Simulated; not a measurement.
# TiMo: one candidate structure, part 2 of 2

Where does TiMo go from the start given, tungsten carbide type (P-6m2, No. 187)?

DFT PBE, scalar-relativistic, plane waves, PAW. Earlier steps stand in the parts before.

## Step 4: Full relaxation (candidate A)

input.yaml

```yaml
crystal:
  lattice:
    - [3.07559672, 0.0, 0.0]
    - [-1.53779836, 2.6635448913, 0.0]
    - [0.0, 0.0, 4.0349636569]
  atoms:
    - { symbol: Ti, position: [0.0, 0.0, 0.0] }
    - { symbol: Mo, position: [0.6666666667, 0.3333333333, 0.5] }
basis:
  ecutwfc: 420
kpoints:
  mp_grid: { grid: [24, 24, 14] }
hamiltonian:
  xc: pbe
scf:
  occupations: { method: gaussian, width: 0.1 }
output:
  forces: true
  stress: true
  eigenvalues: true
relax:
  adjacent_minimum: "off"
  f_tol: 0.01
  max_steps: 80
  cell: { stress_tol: 0.05 }
```

Run with:

```bash
dft run input.yaml --threads 1 --pin off --max-ram 2560MiB --backend cpu --events-out ev --progress --plain --runs-dir out
```

Log:

```text
Warning: RAYON_NUM_THREADS=1 ignored (pool sized by the plan → 1); use --threads N
Engine: dft, aarch64-unknown-linux-gnu
Pseudopotentials: kind: paw
Pseudopotential: Ti, paw, valence charge 12, recommended cutoff 420 eV (normal), Ti.paw
Pseudopotential: Mo, paw, valence charge 14, recommended cutoff 420 eV (normal), Mo.paw
Functional definition: PBE
  parameter kappa = 0.804
  parameter beta = 0.06672455060314922
  exchange = pbe_x(kappa = kappa, mu = beta*pi^2/3)
  correlation = pbe_c(beta = beta)
Crystal: 2 atoms, lattice volume = 33.054 Å³
Basis set: ecut = 420 eV, 637 PW (Γ), exchange–correlation on 48×48×54 points (8 copies of the dense FFT grid, shifted against one another)
Bands: 17, of which v1, the nominal top of the filled ones, is band 13 counted from 1 (12 counted from 0)
Symmetry: 12 space group operations
Space group: P-6m2 (ITA 187), of the structure as read, at distance tolerance 3.2e-5 Å
k-points: 488 of 8064 (time reversal used)
Non-local potential: Ti, projectors of the file, l = 0: 3, l = 1: 2, l = 2: 3, l = 3: 1
Non-local potential: Mo, projectors of the file, l = 0: 3, l = 1: 2, l = 2: 2, l = 3: 1
PAW form: soft (Blöchl's): semilocal exchange-correlation on the pseudo side does not see the compensation charge
PAW one-centre angular grid: Ti, 590 points (default); XC on 64 Gauss nodes
PAW one-centre angular grid: Mo, 590 points (default); XC on 64 Gauss nodes
Initial density: superposition of atomic densities (neutral atoms: chi_scale 0, normalization atom), corrected by the library's trained network
Initial wavefunctions: pseudopotential atomic-orbital guess
Functional: x = pbe(κ = 0.804, μ = 0.2195149727645171), c = pbe(β = 0.06672455060314922)
SCF iter   1: F=—  HF=-7455.229999 eV  |F-HF|=—  |Δ(HF+E_count)|=         —  Δρ=8.95e-3  dr2=2.48e-2  ethr=1.77e-3  ⟨swp⟩=4.8  Hψ=34314  notcnv=0
preconditioner: auto → none  [metal: Δε(μ)=0.004 eV  Ē_g=3.646 eV  σ=0.100 eV  W_gap=0.02  n_scr=8 (ndim 8)  ℏωp=20.4 eV  f_vac=0.000  D(μ)=1.54/eV (n_scr^D=20)  sad-step TF]
SCF iter   2: F=—  HF=-7455.227496 eV  |F-HF|=—  |Δ(HF+E_count)|=   2.50e-3  Δρ=5.65e-3  dr2=1.43e-2  ethr=9.55e-5  ⟨swp⟩=1.0  Hψ=12200  notcnv=0
SCF iter   3: F=—  HF=-7455.225122 eV  |F-HF|=—  |Δ(HF+E_count)|=   2.37e-3  Δρ=6.33e-4  dr2=3.14e-4  ethr=5.51e-5  ⟨swp⟩=2.0  Hψ=10266  notcnv=0
SCF iter   4: F=—  HF=-7455.225102 eV  |F-HF|=—  |Δ(HF+E_count)|=   2.04e-5  Δρ=1.74e-4  dr2=1.39e-5  ethr=1.21e-6  ⟨swp⟩=1.9  Hψ=9662  notcnv=0
SCF iter   5: F=—  HF=-7455.225124 eV  |F-HF|=—  |Δ(HF+E_count)|=   2.21e-5  Δρ=4.71e-5  dr2=5.49e-7  ethr=5.33e-8  ⟨swp⟩=2.2  Hψ=11500  notcnv=0
SCF iter   6: F=-7455.225124 eV  HF=-7455.225124 eV  |F-HF|=2.95e-9  |Δ(HF+E_count)|=   5.71e-8  Δρ=1.07e-5  dr2=1.85e-8  ethr=3.85e-10  ⟨swp⟩=5.1  Hψ=35615  notcnv=0
SCF 1 converged in 6 iterations: F = -7455.225124 eV  dr2 = 1.85e-8
relax step   1: F+E_penalty+E_count = -7455.22512397 eV  Δ(F+E_penalty+E_count) = +0.000e0 eV  max|allowed force component| = 2.220e-16 eV/Å  Δτ_max = 0.0000 Å  P = -0.006 GPa  Ω = 33.054 Å³  (6 SCF iters, dr2 threshold 1.00e-7 eV, accepted)
Crystal: 2 atoms, lattice volume = 33.147 Å³
Initial density: handed on by an earlier stage of this run
Initial wavefunctions: those handed on with the density
iter 1 solved again at ethr=1.94e-6 eV; its pass at ethr=3.10e-3 eV (dr2=5.04e-4 eV) is discarded
SCF iter   1: F=—  HF=-7455.225549 eV  |F-HF|=—  |Δ(HF+E_count)|=         —  Δρ=1.02e-3  dr2=4.03e-4  ethr=1.94e-6  ⟨swp⟩=2.0  Hψ=52955  notcnv=0
preconditioner: auto → none  [metal: Δε(μ)=0.005 eV  Ē_g=3.664 eV  σ=0.100 eV  W_gap=0.03  n_scr=8 (ndim 8)  ℏωp=20.4 eV  f_vac=0.000  D(μ)=1.41/eV (n_scr^D=8)]
SCF iter   2: F=—  HF=-7455.225521 eV  |F-HF|=—  |Δ(HF+E_count)|=   2.83e-5  Δρ=4.12e-4  dr2=2.02e-5  ethr=1.55e-6  ⟨swp⟩=1.5  Hψ=8702  notcnv=0
SCF iter   3: F=—  HF=-7455.225541 eV  |F-HF|=—  |Δ(HF+E_count)|=   1.99e-5  Δρ=1.46e-4  dr2=6.18e-6  ethr=7.76e-8  ⟨swp⟩=2.3  Hψ=11543  notcnv=0
iter 4 did not close the SCF: its close was put off for the readings that it lacked (scf_convergence_deferred on its scf_iter line)
SCF iter   4: F=-7455.225541 eV  HF=-7455.225541 eV  |F-HF|=3.16e-8  |Δ(HF+E_count)|=   2.72e-7  Δρ=1.89e-5  dr2=7.84e-8  ethr=2.38e-8  ⟨swp⟩=2.1  Hψ=10438  notcnv=0
iter 5 did not close the SCF: its close was put off for the readings that it lacked (scf_convergence_deferred on its scf_iter line)
SCF iter   5: F=-7455.225541 eV  HF=-7455.225541 eV  |F-HF|=9.50e-10  |Δ(HF+E_count)|=   1.33e-8  Δρ=3.69e-6  dr2=2.24e-9  ethr=3.02e-10  ⟨swp⟩=2.2  Hψ=14058  notcnv=0
SCF iter   6: F=-7455.225541 eV  HF=-7455.225541 eV  |F-HF|=8.55e-11  |Δ(HF+E_count)|=  2.31e-10  Δρ=6.49e-7  dr2=1.38e-10  ethr=8.63e-12  ⟨swp⟩=1.0  Hψ=21392  notcnv=0
the search or the solves at the SCF's close seem to have found levels that the self-consistency loop had missed (the run counts 2). By its estimate they hold under 1e-12 electrons; where the run keeps them, the occupations were computed again with them
SCF 2 converged in 6 iterations: F = -7455.225541 eV  dr2 = 1.38e-10
relax step   2: F+E_penalty+E_count = -7455.22554072 eV  Δ(F+E_penalty+E_count) = -4.168e-4 eV  max|allowed force component| = 2.591e-16 eV/Å  Δτ_max = 0.0000 Å  P = -0.346 GPa  Ω = 33.147 Å³  energy of the carried Pulay correction = -1.953e-5 eV  (6 SCF iters, dr2 threshold 2.00e-7 eV, accepted)
Crystal: 2 atoms, lattice volume = 32.812 Å³
Basis set: ecut = 420 eV, 625 PW (Γ), exchange–correlation on 48×48×54 points (8 copies of the dense FFT grid, shifted against one another)
iter 1 solved again at ethr=1.36e-5 eV; its pass at ethr=3.10e-3 eV (dr2=3.53e-3 eV) is discarded
SCF iter   1: F=—  HF=-7455.223836 eV  |F-HF|=—  |Δ(HF+E_count)|=         —  Δρ=2.42e-3  dr2=3.42e-3  ethr=1.36e-5  ⟨swp⟩=1.3  Hψ=53130  notcnv=0
preconditioner: auto → none  [metal: Δε(μ)=0.003 eV  Ē_g=3.710 eV  σ=0.100 eV  W_gap=0.02  n_scr=8 (ndim 8)  ℏωp=20.5 eV  f_vac=0.000  D(μ)=1.22/eV (n_scr^D=8)]
SCF iter   2: F=—  HF=-7455.223575 eV  |F-HF|=—  |Δ(HF+E_count)|=   2.61e-4  Δρ=7.75e-4  dr2=1.74e-4  ethr=1.32e-5  ⟨swp⟩=1.5  Hψ=8622  notcnv=0
SCF iter   3: F=—  HF=-7455.223572 eV  |F-HF|=—  |Δ(HF+E_count)|=   2.95e-6  Δρ=2.35e-4  dr2=1.93e-5  ethr=6.68e-7  ⟨swp⟩=1.7  Hψ=9087  notcnv=0
SCF iter   4: F=—  HF=-7455.223571 eV  |F-HF|=—  |Δ(HF+E_count)|=   5.06e-7  Δρ=5.19e-5  dr2=3.78e-7  ethr=7.40e-8  ⟨swp⟩=2.1  Hψ=9850  notcnv=0
iter 5 did not close the SCF: its close was put off for the readings that it lacked (scf_convergence_deferred on its scf_iter line)
SCF iter   5: F=-7455.223571 eV  HF=-7455.223571 eV  |F-HF|=1.25e-8  |Δ(HF+E_count)|=   7.11e-8  Δρ=6.49e-6  dr2=1.56e-8  ethr=1.45e-9  ⟨swp⟩=2.6  Hψ=13286  notcnv=0
SCF iter   6: F=-7455.223571 eV  HF=-7455.223571 eV  |F-HF|=2.09e-11  |Δ(HF+E_count)|=   1.53e-9  Δρ=9.65e-7  dr2=1.36e-10  ethr=6.01e-11  ⟨swp⟩=1.9  Hψ=25489  notcnv=0
the search or the solves at the SCF's close seem to have found levels that the self-consistency loop had missed (the run counts 4). By its estimate they hold under 1e-12 electrons; where the run keeps them, the occupations were computed again with them
SCF 3 converged in 6 iterations: F = -7455.223571 eV  dr2 = 1.36e-10
relax step   3: F+E_penalty+E_count = -7455.22357121 eV  Δ(F+E_penalty+E_count) = +1.970e-3 eV  max|allowed force component| = 2.220e-16 eV/Å  Δτ_max = 0.0000 Å  P = +1.549 GPa  Ω = 32.812 Å³  energy of the carried Pulay correction = +4.507e-5 eV  (6 SCF iters, dr2 threshold 2.00e-7 eV, rejected (line search))
Crystal: 2 atoms, lattice volume = 33.086 Å³
iter 1 solved again at ethr=8.87e-6 eV; its pass at ethr=3.10e-3 eV (dr2=2.31e-3 eV) is discarded
SCF iter   1: F=—  HF=-7455.225847 eV  |F-HF|=—  |Δ(HF+E_count)|=         —  Δρ=2.00e-3  dr2=2.44e-3  ethr=8.87e-6  ⟨swp⟩=1.9  Hψ=54415  notcnv=0
preconditioner: auto → none  [metal: Δε(μ)=0.002 eV  Ē_g=3.676 eV  σ=0.100 eV  W_gap=0.01  n_scr=8 (ndim 8)  ℏωp=20.4 eV  f_vac=0.000  D(μ)=1.37/eV (n_scr^D=8)]
SCF iter   2: F=—  HF=-7455.225667 eV  |F-HF|=—  |Δ(HF+E_count)|=   1.80e-4  Δρ=6.17e-4  dr2=1.08e-4  ethr=8.87e-6  ⟨swp⟩=1.5  Hψ=8682  notcnv=0
SCF iter   3: F=—  HF=-7455.225659 eV  |F-HF|=—  |Δ(HF+E_count)|=   8.29e-6  Δρ=2.10e-4  dr2=1.76e-5  ethr=4.14e-7  ⟨swp⟩=2.0  Hψ=9548  notcnv=0
SCF iter   4: F=—  HF=-7455.225678 eV  |F-HF|=—  |Δ(HF+E_count)|=   1.87e-5  Δρ=4.51e-5  dr2=2.90e-7  ethr=6.78e-8  ⟨swp⟩=2.0  Hψ=9995  notcnv=0
SCF iter   5: F=—  HF=-7455.225677 eV  |F-HF|=—  |Δ(HF+E_count)|=   6.73e-7  Δρ=7.08e-6  dr2=2.17e-8  ethr=1.12e-9  ⟨swp⟩=2.1  Hψ=12688  notcnv=0
SCF iter   6: F=—  HF=-7455.225677 eV  |F-HF|=—  |Δ(HF+E_count)|=   2.19e-9  Δρ=1.07e-6  dr2=1.69e-10  ethr=8.35e-11  ⟨swp⟩=2.1  Hψ=9991  notcnv=0
SCF iter   7: F=—  HF=-7455.225677 eV  |F-HF|=—  |Δ(HF+E_count)|=  4.73e-11  Δρ=3.14e-7  dr2=3.76e-11  ethr=1.00e-12  ⟨swp⟩=5.2  Hψ=34904  notcnv=0
SCF iter   8: F=-7455.225677 eV  HF=-7455.225677 eV  |F-HF|=0.00e0  |Δ(HF+E_count)|=  3.64e-12  Δρ=6.64e-8  dr2=1.35e-12  ethr=1.00e-12  ⟨swp⟩=4.9  Hψ=30331  notcnv=0
the search or the solves at the SCF's close seem to have found levels that the self-consistency loop had missed (the run counts 3). By its estimate they hold under 1e-12 electrons; where the run keeps them, the occupations were computed again with them
SCF 4 converged in 8 iterations: F = -7455.225677 eV  dr2 = 1.35e-12
relax step   4: F+E_penalty+E_count = -7455.22567727 eV  Δ(F+E_penalty+E_count) = -1.365e-4 eV  max|allowed force component| = 1.850e-16 eV/Å  Δτ_max = 0.0000 Å  P = -0.009 GPa  Ω = 33.086 Å³  energy of the carried Pulay correction = -7.825e-6 eV  (8 SCF iters, accepted)
Initial wavefunctions: pseudopotential atomic-orbital guess (no wavefunctions were taken with the density)
iter 1 solved again at ethr=2.79e-8 eV; its pass at ethr=3.10e-3 eV (dr2=7.26e-6 eV) is discarded
SCF iter   1: F=—  HF=-7455.225663 eV  |F-HF|=—  |Δ(HF+E_count)|=         —  Δρ=5.73e-5  dr2=2.79e-8  ethr=2.79e-8  ⟨swp⟩=3.0  Hψ=59669  notcnv=0
preconditioner: auto → none  [metal: Δε(μ)=0.002 eV  Ē_g=3.672 eV  σ=0.100 eV  W_gap=0.01  n_scr=8 (ndim 8)  ℏωp=20.4 eV  f_vac=0.000  D(μ)=1.37/eV (n_scr^D=8)]
SCF iter   2: F=—  HF=-7455.225683 eV  |F-HF|=—  |Δ(HF+E_count)|=   1.98e-5  Δρ=2.86e-5  dr2=6.78e-9  ethr=1.07e-10  ⟨swp⟩=2.1  Hψ=12304  notcnv=0
SCF iter   3: F=—  HF=-7455.225684 eV  |F-HF|=—  |Δ(HF+E_count)|=   6.82e-7  Δρ=1.54e-6  dr2=3.55e-10  ethr=2.61e-11  ⟨swp⟩=2.2  Hψ=10310  notcnv=0
iter 4 did not close the SCF: its close was put off for the readings that it lacked (scf_convergence_deferred on its scf_iter line)
SCF iter   4: F=-7455.225684 eV  HF=-7455.225684 eV  |F-HF|=2.55e-11  |Δ(HF+E_count)|=   1.16e-9  Δρ=2.81e-7  dr2=1.04e-11  ethr=1.37e-12  ⟨swp⟩=2.1  Hψ=13045  notcnv=0
iter 5 did not close the SCF: its close was put off for the readings that it lacked (scf_convergence_deferred on its scf_iter line)
SCF iter   5: F=-7455.225684 eV  HF=-7455.225684 eV  |F-HF|=9.09e-13  |Δ(HF+E_count)|=  3.09e-11  Δρ=5.50e-8  dr2=3.41e-13  ethr=1.00e-12  ⟨swp⟩=1.0  Hψ=8296  notcnv=0
iter 6 did not close the SCF: its close was put off for the readings that it lacked (scf_convergence_deferred on its scf_iter line)
SCF iter   6: F=-7455.225684 eV  HF=-7455.225684 eV  |F-HF|=9.09e-13  |Δ(HF+E_count)|=  1.82e-12  Δρ=1.14e-8  dr2=3.40e-14  ethr=1.00e-12  ⟨swp⟩=1.0  Hψ=8296  notcnv=0
iter 7 did not close the SCF: its close was put off for the readings that it lacked (scf_convergence_deferred on its scf_iter line)
SCF iter   7: F=-7455.225684 eV  HF=-7455.225684 eV  |F-HF|=0.00e0  |Δ(HF+E_count)|=  1.82e-12  Δρ=2.97e-9  dr2=3.86e-15  ethr=1.00e-12  ⟨swp⟩=1.0  Hψ=8296  notcnv=0
SCF iter   8: F=-7455.225684 eV  HF=-7455.225684 eV  |F-HF|=0.00e0  |Δ(HF+E_count)|=  1.82e-12  Δρ=6.16e-10  dr2=3.38e-17  ethr=1.00e-12  ⟨swp⟩=2.0  Hψ=22896  notcnv=0
SCF 5 converged in 8 iterations: F = -7455.225684 eV  dr2 = 3.38e-17
relax step   5: F+E_penalty+E_count = -7455.22568370 eV  Δ(F+E_penalty+E_count) = -6.435e-6 eV  max|allowed force component| = 2.220e-16 eV/Å  Δτ_max = 0.0000 Å  P = -0.009 GPa  Ω = 33.086 Å³  stress off target by 3.61e-2 GPa  SCF on the basis re-selected at this cell (its energy is not comparable with the rows above)  (8 SCF iters)
basis re-selected at this cell: Δ(F+E_penalty+E_count) = -6.435e-6 eV, ΔP = +0.000 GPa vs the last step (what re-selecting the basis moved, of the pressure what is left beyond the Pulay correction that the steps carried, after the strain that the cell walked since its last selection, with what the two solves' SCF thresholds leave and, on support functions, any second-order correction that the steps lacked; it is no measure of the basis error at this ecutwfc). This SCF's stress stands 3.61e-2 GPa from its target on what of the cell is left free (relax.cell.stress_tol is 5.00e-2 GPa) and its largest allowed force component is 2.22e-16 eV/Å (relax.f_tol is 1.00e-2 eV/Å): within both
SCF converged after 8 iterations
Free energy (F): -7455.225684 eV
Harris-Foulkes:  -7455.225684 eV  (|F-HF|=0.00e0)
Internal energy: -7455.218825 eV  (E = F + TS)
E sigma→0 (E₀):  -7455.222254 eV
Entropy (-TS):   -0.006859 eV (-3.429 meV/atom)
Fermi energy:    16.584285 eV
--- Per-component energies (eV) ---
  E_band       = -223.788487
  E_kinetic    = 715.254997
  E_local      = -1657.270258  (includes V_loc(G=0)·N_el)
  E_nonlocal   = 152.389755
  E_hartree    = 616.363896
  E_xc         = -280.985237
  E_vxc        = -351.000913  (∫ρ·V_xc dr)
  E_paw        = -4249.554185  (= ΣΔE_a)
  E_vpaw       = -315.890025  (= ΣTr[D̂ρ^β])
  E_aug_tail   = 0.000166  (compensation charges beyond the density's cutoff)
  E_ewald      = -2751.417958
  E_smearing   = -0.006859  (= −TS)
  E_closure    = 0.000000  (closes the sum)
  Σ components = -7455.225684   (vs F -7455.225684, Δ=0.00e0)
--- Forces (eV/Å), atoms counted from 1 ---
  atom   1  Ti     0.00000000    -0.00000000    -0.00000000
  atom   2  Mo    -0.00000000     0.00000000     0.00000000
  max |Σ_I F_I| component: 1.48e-16 eV/Å
--- Stress (GPa, compression-positive) ---
        0.005232      -0.000000      -0.000000
        0.000000       0.005232      -0.000000
       -0.000000      -0.000000      -0.036052
  P = ⅓ Tr σ = -0.0085 GPa (-0.085 kbar)
--- Band table (eV; the first three rows and the last of 488) ---
  k-point 0: bands = ["-43.6807", "-39.8717", "-17.9982", "-17.5888", "-17.5888", "-15.9977", "-15.9977", "-15.9012", "10.3600", "12.8897", "16.2024", "16.2024", "16.8735", "16.8735", "17.8126", "17.8126", "18.7020"]
  k-point 1: bands = ["-43.6804", "-39.8722", "-17.9889", "-17.5879", "-17.5879", "-15.9988", "-15.9988", "-15.9134", "10.4239", "12.9179", "16.0898", "16.0898", "16.9794", "16.9794", "17.7921", "17.7921", "18.6647"]
  k-point 2: bands = ["-43.6794", "-39.8738", "-17.9621", "-17.5854", "-17.5854", "-16.0017", "-16.0017", "-15.9484", "10.6125", "12.9964", "15.8949", "15.8949", "17.0370", "17.0370", "17.8831", "17.8831", "18.5508"]
  k-point 487: bands = ["-43.6138", "-39.8344", "-18.0157", "-17.8824", "-17.8701", "-16.2299", "-16.0562", "-15.9775", "14.4555", "14.6923", "15.0321", "15.4267", "15.7469", "16.6494", "18.1219", "18.3257", "19.3193"]
--- Relaxed structure (4 steps of the walk, 3 accepted, 1 SCFs on fresh bases) ---
  F+E_penalty+E_count = -7455.22568370 eV   max|allowed force component| = 2.220e-16 eV/Å   (the final SCF, on the basis selected at the relaxed cell)
  cell:  # Å, volume = 33.0859 Å³
    - [3.0867186288423305, 0.0, 0.0]
    - [-1.5433593144211653, 2.6731767469121284, 0.0]
    - [0.0, 0.0, 4.009755726819623]
  atoms:
    - { symbol: Ti, position: [-2.7755575615628914e-17, -1.928187207128493e-33, 0.0] }
    - { symbol: Mo, position: [0.6666666666666667, 0.3333333333333334, 0.5000000000000001] }
```

It took 2.8 min on 1 thread of Arm Neoverse V1, shared host; peak memory 0.6 GiB.

Relaxation path:

| step | energy from step 1 (eV/cell) | largest force component (eV/Å) | pressure (GPa) | volume (Å³) |
| --- | --- | --- | --- | --- |
| 1 | 0.0000 | 0.0000 | -0.01 | 33.05 |
| 2 | -0.0004 | 0.0000 | -0.35 | 33.15 |
| 3 | 0.0016 | 0.0000 | 1.55 | 32.81 |
| 4 | -0.0006 | 0.0000 | -0.01 | 33.09 |
| 5 | -0.0006 | 0.0000 | -0.01 | 33.09 |

Step 1 is the start. Step 5 repeats the geometry before it on a plane-wave basis chosen anew for that cell, so its energy need not be comparable with the rows above. Step 3 was tried and not accepted.

|  | before | after | change |
| --- | --- | --- | --- |
| a (Å) | 3.076 | 3.087 | +0.4 % |
| b (Å) | 3.076 | 3.087 | +0.4 % |
| c (Å) | 4.035 | 4.010 | -0.6 % |
| volume (Å³/atom) | 16.53 | 16.54 | +0.1 % |
| shortest distance (Å) | 2.688 | 2.682 | -0.2 % |
| space group (0.01 Å) | P-6m2 | P-6m2 | same |

Forces and stress were held to the start's 12 operations: a distortion of lower symmetry was not tested.

## Step 5: Changing settings: occupations.width 0.001, mixing.algorithm anderson, mixing.beta 0.9, dr2_threshold 1.0e-11

input.yaml

```yaml
crystal:
  lattice:
    - [3.0867186288, 0.0, 0.0]
    - [-1.5433593144, 2.6731767469, 0.0]
    - [0.0, 0.0, 4.0097557268]
  atoms:
    - { symbol: Ti, position: [0.0, 0.0, 0.0] }
    - { symbol: Mo, position: [0.6666666667, 0.3333333333, 0.5] }
basis:
  ecutwfc: 420
kpoints:
  mp_grid: { grid: [24, 24, 14] }
hamiltonian:
  xc: pbe
scf:
  occupations: { method: gaussian, width: 0.001 }
  mixing: { algorithm: anderson, beta: 0.9 }
  convergence: { dr2_threshold: 1.0e-11 }
output:
  forces: true
  eigenvalues: true
  stress: true
```

Run with:

```bash
dft run input.yaml --threads 1 --pin off --max-ram 2560MiB --backend cpu --events-out ev --progress --plain --runs-dir out
```

Log (excerpt; [...] marks lines left out):

```text
Warning: RAYON_NUM_THREADS=1 ignored (pool sized by the plan → 1); use --threads N
[...]
[... 4 set-up lines as earlier in the session ...]
[...]
Crystal: 2 atoms, lattice volume = 33.086 Å³
Basis set: ecut = 420 eV, 625 PW (Γ), exchange–correlation on 48×48×54 points (8 copies of the dense FFT grid, shifted against one another)
Bands: 17, of which v1, the nominal top of the filled ones, is band 13 counted from 1 (12 counted from 0)
[... 2 set-up lines as earlier in the session ...]
k-points: 488 of 8064 (time reversal used)
[...]
SCF converged after 10 iterations
Stability not checked: this state was not tested for a lower state beside it, because the mixer in use, unlike msr1, does not test its closes by its own steps (another_mixer; see scf.mixing.algorithm and scf.lower_state_search)
Free energy (F): -7455.222388 eV
[...]
E sigma→0 (E₀):  -7455.222387 eV
Entropy (-TS):   -0.000001 eV (-0.001 meV/atom)
Fermi energy:    16.582285 eV
[...]
--- Forces (eV/Å), atoms counted from 1 ---
  atom   1  Ti     0.00000000    -0.00000000     0.00000000
  atom   2  Mo     0.00000000     0.00000000     0.00000000
[...]
--- Stress (GPa, compression-positive) ---
        0.047486       0.000000       0.000000
        0.000000       0.047486       0.000000
        0.000000       0.000000      -0.163524
  P = ⅓ Tr σ = -0.0229 GPa (-0.229 kbar)
--- Band table (eV; the first three rows and the last of 488) ---
  k-point 0: bands = ["-43.6799", "-39.8730", "-17.9976", "-17.5880", "-17.5880", "-15.9991", "-15.9991", "-15.9020", "10.3600", "12.8897", "16.2029", "16.2029", "16.8736", "16.8736", "17.8116", "17.8116", "18.7017"]
[...]
```

It took 43 s on 1 thread of Arm Neoverse V1, shared host; peak memory 0.56 GiB.

| run | ending | energy change | pressure (GPa) | gap (eV) | force (eV/Å) | cycles | time |
| --- | --- | --- | --- | --- | --- | --- | --- |
| step 4 | converged | 0 | 0.0 | 0.00 | 0.00 | - | 2.8 min |
| variant | converged | -0.1 meV/atom (σ→0) | 0.0 | 0.00 | 0.00 | 10 | 43 s |

Changing the smearing, mixing and convergence setting leaves the energy as it was (-0.1 meV/atom).

## Step 6: Results

This closing draws on all 2 parts.

Formation energies count from the elements, computed with the same settings in runs not shown here.

Rows marked E are candidates relaxed earlier by the same steps.

| candidate | start | space group at the end | atoms | volume (Å³/atom) | energy above the lowest (meV/atom) | gap on the mesh (eV) | formation energy (eV/atom) |
| --- | --- | --- | --- | --- | --- | --- | --- |
| E1 | structure listed in a database for this formula (Cmmm, No. 65) | Cmmm | 2 | 15.96 | 0.0 | 0.00 | -0.077 |
| A | tungsten carbide type (P-6m2, No. 187) | P-6m2 | 2 | 16.54 | 311.2 | 0.00 | +0.234 |
| E2 | wurtzite type (P6_3mc, No. 186) | P6_3/mmc | 4 | 21.30 | 1557.4 | 0.00 | +1.480 |

What this shows: The lowest is E1, in Cmmm; A follows 311 meV/atom higher. The ranking holds among these candidates alone. With -0.08 eV/atom the lowest lies under the elements, which doesn't yet make it stable against other compounds of them.
